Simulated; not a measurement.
Input of a run:

The input input.yaml:

```yaml
crystal:
  lattice:
    - [7.66609213, 0.0, 0.0]
    - [0.0, 3.44778885, 0.0]
    - [0.0, 0.0, 5.42584038]
  atoms:
    - { symbol: Zr, position: [0.1695677, 0.75, 0.85604599] }
    - { symbol: Zr, position: [0.6695677, 0.75, 0.64395401] }
    - { symbol: Zr, position: [0.3304323, 0.25, 0.35604599] }
    - { symbol: Zr, position: [0.8304323, 0.25, 0.14395401] }
    - { symbol: O, position: [0.89001977, 0.75, 0.89155425] }
    - { symbol: O, position: [0.64336367, 0.25, 0.86905084] }
    - { symbol: O, position: [0.14336367, 0.25, 0.63094916] }
    - { symbol: O, position: [0.39001977, 0.75, 0.60844575] }
    - { symbol: O, position: [0.60998023, 0.25, 0.39155425] }
    - { symbol: O, position: [0.85663633, 0.75, 0.36905084] }
    - { symbol: O, position: [0.35663633, 0.75, 0.13094916] }
    - { symbol: O, position: [0.10998023, 0.25, 0.10844575] }
hamiltonian:
  xc: pbe
  pseudopotentials: { kind: paw }
kpoints:
  mp_grid: { grid: [5, 11, 7] }
scf:
  occupations: { method: fermi_dirac, width: 0.05 }
output:
  forces: true
  stress: true
  eigenvalues: true
  write_density: true
  write_potential: true
  elf: true
  volumetric_format: npy
```

Potentials or basis: built-in PAW.

The run is started by

```console
$ dft run input.yaml --threads 4 --pin off --max-ram 11264MiB --backend cpu --events-out ev --progress --plain --runs-dir out
```

(1) Predict the pressure.

(2) What does it give for the largest force?

Answers

(1) 3.3 GPa.

(2) 0.083 eV/Å.

Caveat: odd divisions of the mesh miss points on the zone boundary, where band edges often lie, so the gap on the mesh can be too wide; the pressure holds a Pulay correction of +0.7 GPa for the finite cutoff.

The PBE single point behind this (12 atoms in its input) took 12 s of wall time on 4 threads of Arm Neoverse V2, with a peak memory of 0.78 GiB. The host was shared with other jobs. The program was a development build.
